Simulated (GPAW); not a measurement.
The system is SnS2 (Berndtite-2T).

```xyz
3
Lattice="3.6390 0.0000 0.0000 -1.8195 3.1515 0.0000 0.0000 0.0000 5.8680" Properties=species:S:1:pos:R:3 pbc="T T T"
Sn    0.0000    0.0000    0.0000
S     1.8195    1.0505    4.4010
S     0.0000    2.1010    1.4670
```

Base run:

| Item | Value |
| --- | --- |
| Program | GPAW 26.7.0 |
| Functional | LDA |
| Potentials or basis | the program's PAW data sets (release 1.2.1) made for this functional |
| Cutoff | 400 eV |
| Basis | pw |
| k mesh | 7 × 7 × 4 |
| Occupations | fermi-dirac, width 0.001 eV |
| Spin | no spin polarisation |

Its results: band gap on the k mesh 1.28 eV, indirect (least direct gap 1.73 eV); electronic dielectric tensor (diagonal) 8.51, 8.51, 6.44.

**Question.** After a change of settings the same cell gave: band gap on the k mesh 1.56 eV, indirect (least direct gap 2.02 eV); electronic dielectric tensor (diagonal) 7.53, 7.53, 5.45. Which change was it?
A. functional from LDA to GLLB-SC
B. functional from LDA to PBEsol; potentials or basis from the program's PAW data sets (release 1.2.1) made for this functional to PAW data sets generated in the run's folder for this functional
C. functional from LDA to RPBE

**Answer.** C.

Caveats: the long-wavelength limit can be off by a per cent or two; spin-orbit coupling is left out, which moves the levels of the heavy elements; an odd mesh through Γ misses points on the zone boundary, where band edges often lie.

Runs at the PBE level aren't shown here.

Run times: 5 timed runs behind this (inputs of 3 atoms) took 4 to 4.6 min of wall time each (median 4.5 min), on one thread of AMD EPYC 7B13 (Zen 3). The hosts were shared, so the times are rough.
